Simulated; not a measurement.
Quadrupolar parameters in InBiO₃

The cell is a computed structure from the Materials Project (it need not be an observed phase), atoms as given.

Space group Pnma (No. 62); a = 6.0956, b = 8.2036, c = 5.6784 Å.

```
site  Wyckoff  site symmetry       x       y       z
  In       4b             -1  0.0000  0.5000  0.5000
  Bi       4c            .m.  0.9548  0.2500  0.0121
  O9       4c            .m.  0.9504  0.7500  0.3668
 O11       8d              1  0.1840  0.0584  0.1721
```

One atom of each set is listed.

Level of theory: DFT, r2SCAN, plane waves and PAW, scalar-relativistic, 500 eV cutoff, Γ-centred 4×3×4 k-points, Fermi–Dirac smearing 0.02 eV.

C_Q = eQV_zz/h, which is 24.18 MHz for Q = 1 b and V_zz = 10²¹ V/m²; η = (V_xx − V_yy)/V_zz.

¹¹³In: I = 9/2, Q = 761.0 mb; ²⁰⁹Bi: I = 9/2, Q = -516.0 mb; 17O: I = 5/2, Q = -25.58 mb. Nuclear quadrupole moments: year-2017 set (Pyykkö).

(1) Give the quadrupolar parameters of the distinct sites.

Answers

(1) 

| site | atoms | first shell | V_xx, V_yy, V_zz (10²¹ V/m²) | η | C_Q (MHz) |
| --- | --- | --- | --- | --- | --- |
| In | 4 | 6 O at 2.21–2.23 Å | -0.18, -2.00, 2.18 | 0.83 | 40.1 |
| Bi | 4 | 3 O at 2.23–2.29 Å; also 5 O at 2.60–2.90 Å | -4.14, -9.60, 13.73 | 0.40 | -171 |
| O9 | 4 | 2 In at 2.21 Å, 2 Bi at 2.23–2.60 Å | 2.41, 3.37, -5.78 | 0.17 | 3.57 |
| O11 | 8 | 2 In at 2.21–2.23 Å, 1 Bi at 2.29 Å; also 2 Bi at 2.87–2.90 Å | 0.79, 4.07, -4.86 | 0.68 | 3.01 |

At O11 V_zz stands upright on the plane through its three neighbours (within 1°).

At this cell the r2SCAN pressure is -5 GPa, so with r2SCAN the cell would shrink if it were relaxed. The entry's cell may itself be off. The largest force is 0.4 eV/Å, so the atoms aren't at the calculated equilibrium and relaxing them would move these values. Spin–orbit coupling is left out, which by the program's warning shifts gradients at and beside heavy atoms such as Bi by some per cent, and by up to a factor of two.

The run behind this (20 atoms in its input) took 2.3 min (wall time) on one thread of Arm Neoverse V1. Launch command: `dft run input.yaml --threads 1 --pin off --max-ram 2560MiB --backend cpu --events-out ev --progress --plain --runs-dir out`. The host was shared, and the program was a development build.
